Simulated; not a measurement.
CaSi3Ir:

```
Ir Ca Si
1.0
    -2.09450    2.09450    4.94328
     2.09450   -2.09450    4.94328
     2.09450    2.09450   -4.94328
Ir Ca Si
1 1 3
Direct
  0.64712 0.64712 0.00000
  0.99997 0.99997 0.00000
  0.75904 0.25904 0.50000
  0.25904 0.75904 0.50000
  0.40895 0.40895 0.00000
```

The cell is a database's computed one.

Base run:

| Item | Value |
| --- | --- |
| Program | unnamed code |
| Functional | LDA |
| Potentials or basis | built-in PAW |
| Cutoff | 420 eV (not typed: the program's choice for these potentials) |
| k mesh | 7 × 7 × 7 |
| Occupations | fermi-dirac, width 0.05 eV |
| Spin | no spin polarisation |

Its results: band gap on the k mesh none (metal or under the smearing width); pressure -4.5 GPa; largest force 0.292 eV/Å.

After a change of settings the same cell gave: band gap on the k mesh none (metal or under the smearing width); pressure 1.7 GPa; largest force 0.095 eV/Å. Which change was it?
A. functional from LDA to r2SCAN; cutoff from 420 eV (not typed: the program's choice for these potentials) to 500 eV (not typed: the program's choice for these potentials)
B. functional from LDA to PBE
C. functional from LDA to PBEsol
D. functional from LDA to RPBE

B.

PBE binds less tightly than LDA, so the same cell stands under more pressure.

Caveats: spin-orbit coupling is left out, which moves the levels of the heavy elements (some runs); the PAW data sets come from PBE, with cores solved anew for the run's functional, which leaves a small shift of forces and pressure (some runs).

Timing: 8 timed runs behind this (inputs of 5 atoms) took 6 s to 2.8 min of wall time each (median 27 s), on 2 threads of Arm Neoverse V1. Among them: PBE single point, 6 s; PBEsol band structure, 22 s; RPBE band structure, 22 s; LDA band structure, 32 s; r2SCAN band structure, 37 s; PBEsol band structure with spin-orbit coupling, 2.8 min. This isn't a like-for-like benchmark. The hosts were shared with other jobs. The program was a development build.
